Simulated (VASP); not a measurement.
A run of VASP 6.6.1 is set up as follows.

POSCAR

```
Sr3SnO
1.0
    5.1200000000      0.0000000000      0.0000000000
    0.0000000000      5.1200000000      0.0000000000
    0.0000000000      0.0000000000      5.1200000000
Sn Sr O
1 3 1
Direct
    0.0000000000      0.0000000000      0.0000000000
    0.5000000000      0.5000000000      0.0000000000
    0.5000000000      0.0000000000      0.5000000000
    0.0000000000      0.5000000000      0.5000000000
    0.5000000000      0.5000000000      0.5000000000
```

The input INCAR.step1:

```
SYSTEM = Sr3SnO
ALGO = Normal
EDIFF = 1E-7
ENCUT = 520
ISIF = 2
ISMEAR = -1
LASPH = .True.
LCHARG = .True.
LREAL = .False.
LWAVE = .False.
NELM = 80
PREC = Accurate
SIGMA = 0.05
```

KPOINTS.step1

```
k-points
0
Gamma
  5 5 5
  0 0 0
```

File INCAR.step2:

```
SYSTEM = Sr3SnO
ALGO = Normal
EDIFF = 1E-7
ENCUT = 520
ICHARG = 11
ISIF = 2
ISMEAR = 0
LASPH = .True.
LCHARG = .False.
LREAL = .False.
LWAVE = .False.
NELM = 80
PREC = Accurate
SIGMA = 0.05
```

KPOINTS.step2

```
path GXMGRX,MR
20
line-mode
reciprocal
 0.0000000000  0.0000000000  0.0000000000  G
 0.0000000000  0.5000000000  0.0000000000  X

 0.0000000000  0.5000000000  0.0000000000  X
 0.5000000000  0.5000000000  0.0000000000  M

 0.5000000000  0.5000000000  0.0000000000  M
 0.0000000000  0.0000000000  0.0000000000  G

 0.0000000000  0.0000000000  0.0000000000  G
 0.5000000000  0.5000000000  0.5000000000  R

 0.5000000000  0.5000000000  0.5000000000  R
 0.0000000000  0.5000000000  0.0000000000  X

 0.5000000000  0.5000000000  0.0000000000  M
 0.5000000000  0.5000000000  0.5000000000  R
```

Potentials or basis: VASP PAW LDA potentials, release 64 (Sn_d, Sr_sv, O).

Command:

```bash
$ cat potpaw_LDA.64/Sn_d/POTCAR potpaw_LDA.64/Sr_sv/POTCAR potpaw_LDA.64/O/POTCAR > POTCAR
$ cp INCAR.step1 INCAR
$ cp KPOINTS.step1 KPOINTS
$ mpirun -np 1 vasp_std > vasp.out
$ cp INCAR.step2 INCAR
$ cp KPOINTS.step2 KPOINTS
$ mpirun -np 1 vasp_std > vasp.out
```

Task: Predict the band gap along the path.

Result: None (metal or under the smearing width).

Levels at the corners of the path, in eV from the Fermi level:
```tsv
point	band 22	band 23	band 24	band 25	band 26	band 27	band 28	band 29
Γ	-3.59	-0.23	-0.23	0.10	0.10	0.10	0.45	0.45
X	-3.72	-2.94	-0.87	-0.87	0.94	1.10	2.17	2.32
X	-3.72	-2.94	-0.87	-0.87	0.94	1.10	2.17	2.32
M	-3.86	-2.00	-2.00	-1.17	1.54	2.12	2.12	2.16
M	-3.86	-2.00	-2.00	-1.17	1.54	2.12	2.12	2.16
Γ	-3.59	-0.23	-0.23	0.10	0.10	0.10	0.45	0.45
Γ	-3.59	-0.23	-0.23	0.10	0.10	0.10	0.45	0.45
R	-5.06	-1.04	-1.04	-1.04	0.77	0.77	0.77	2.70
R	-5.06	-1.04	-1.04	-1.04	0.77	0.77	0.77	2.70
X	-3.72	-2.94	-0.87	-0.87	0.94	1.10	2.17	2.32
M	-3.86	-2.00	-2.00	-1.17	1.54	2.12	2.12	2.16
R	-5.06	-1.04	-1.04	-1.04	0.77	0.77	0.77	2.70
```

Caveat: the log is that of the step along the path at fixed density, whose energy, stress, charges and moments have no meaning; spin-orbit coupling is left out, which moves the levels of the heavy elements.

Timing: the LDA band structure behind this (5 atoms in its input) took 5.3 min on one MPI rank of Intel Xeon Platinum 8488C (Sapphire Rapids). The host was shared with other jobs.
